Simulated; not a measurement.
## MgO2: random displacements

Method: DFT PBEsol, scalar-relativistic, plane waves, PAW. Cutoff 420 eV, Γ-centred 6×6×6 k-points, Gaussian smearing of 0.05 eV. No spin polarisation. Energies are free energies at this smearing, counted from the undisturbed cell; pressure is positive in compression.

The undisturbed cell (as given, not relaxed at this level, and it needn't be the usual structure):

```yaml
crystal:
  lattice:
    - [-3.20952, -1.85302, 3.49398]
    - [3.20952, -1.85302, 3.49398]
    - [0.00000, 3.70604, 3.49398]
  atoms:
    - { symbol: Mg, position: [0.00000, 0.00000, 0.00000] }
    - { symbol: Mg, position: [0.50000, 0.50000, 0.00000] }
    - { symbol: Mg, position: [0.50000, 0.00000, 0.50000] }
    - { symbol: Mg, position: [0.00000, 0.50000, 0.50000] }
    - { symbol: O, position: [0.42879, 0.42879, 0.42879] }
    - { symbol: O, position: [0.92879, 0.92879, 0.42879] }
    - { symbol: O, position: [0.92879, 0.42879, 0.92879] }
    - { symbol: O, position: [0.42879, 0.92879, 0.92879] }
    - { symbol: O, position: [0.57121, 0.57121, 0.57121] }
    - { symbol: O, position: [0.07121, 0.07121, 0.57121] }
    - { symbol: O, position: [0.07121, 0.57121, 0.07121] }
    - { symbol: O, position: [0.57121, 0.07121, 0.07121] }
```

The atoms are displaced (Å, in the unstrained cell):

| atom | ux | uy | uz |
| --- | --- | --- | --- |
| Mg1 | 0.049 | 0.027 | -0.013 |
| Mg2 | 0.091 | -0.174 | -0.009 |
| Mg3 | -0.006 | 0.009 | -0.086 |
| Mg4 | 0.148 | -0.059 | -0.120 |
| O5 | -0.035 | 0.022 | 0.138 |
| O6 | 0.010 | 0.111 | 0.185 |
| O7 | -0.208 | -0.082 | 0.070 |
| O8 | 0.212 | -0.149 | 0.084 |
| O9 | -0.138 | -0.013 | -0.080 |
| O10 | -0.203 | 0.170 | -0.022 |
| O11 | 0.087 | 0.091 | -0.178 |
| O12 | -0.008 | 0.048 | 0.030 |

The cell is not strained.

What are the energy change, the stress and the forces?

ΔE = 265.4 meV/atom; stress (xx, yy, zz, yz, xz, xy; compression positive) (-5.23, -3.11, 29.59, 2.46, -1.32, 2.50) GPa; gap on the mesh 2.24 eV.
| atom | Fx (eV/Å) | Fy | Fz |
| --- | --- | --- | --- |
| Mg1 | -0.28 | 0.09 | 0.32 |
| Mg2 | -0.41 | 1.29 | 0.21 |
| Mg3 | 0.34 | -0.23 | 0.90 |
| Mg4 | -1.95 | 0.08 | 1.37 |
| O5 | 0.91 | -0.77 | -8.84 |
| O6 | 0.78 | -0.59 | -7.60 |
| O7 | 0.00 | -0.92 | -7.50 |
| O8 | -1.27 | 0.96 | -0.96 |
| O9 | 0.55 | 0.36 | 7.67 |
| O10 | -0.24 | -0.37 | 5.92 |
| O11 | 1.10 | 0.46 | 8.08 |
| O12 | 0.47 | -0.36 | 0.43 |

Cost: 1 run of about 1.2 core-minutes, on Arm Neoverse V2 (shared hosts).